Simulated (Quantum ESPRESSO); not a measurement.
SbAs:

```
CELL_PARAMETERS angstrom
2.03271 1.17359 3.71659
-2.03271 1.17359 3.71659
0.00000 -2.34718 3.71659
ATOMIC_POSITIONS crystal
Sb 0.77090 0.77090 0.77090
As 0.22910 0.22910 0.22910
```

The cell is a database's computed one.

Base run:

| Item | Value |
| --- | --- |
| Program | Quantum ESPRESSO 7.5 |
| Functional | PBEsol |
| Potentials or basis | PseudoDojo 0.4.1 SR PBEsol standard |
| Cutoff | 1143 eV |
| Density cutoff | 4572 eV |
| k mesh | 8 × 8 × 8 |
| Occupations | fermi-dirac, width 0.05 eV |
| Spin | no spin polarisation |

Its results: band gap on the k mesh none (metal or under the smearing width); pressure -1.7 GPa; largest force 0.117 eV/Å.

Question: The run is repeated on the same cell with these changes: functional from PBEsol to LDA; potentials or basis from PseudoDojo 0.4.1 SR PBEsol standard to PseudoDojo 0.4.1 SR LDA standard. What comes out?

Answer: Band gap on the k mesh none (metal or under the smearing width); pressure -3.0 GPa; largest force 0.011 eV/Å.

Caveats: spin-orbit coupling is left out, which moves the levels of the heavy elements.

Wall-clock times with 2 atoms in the input: PBEsol band structure, 2 min; LDA band structure, 2.1 min. They ran on one thread of Intel Xeon Platinum 8488C (Sapphire Rapids). Each time covers all that its run computed. The hosts were shared with other jobs, which can slow a run.
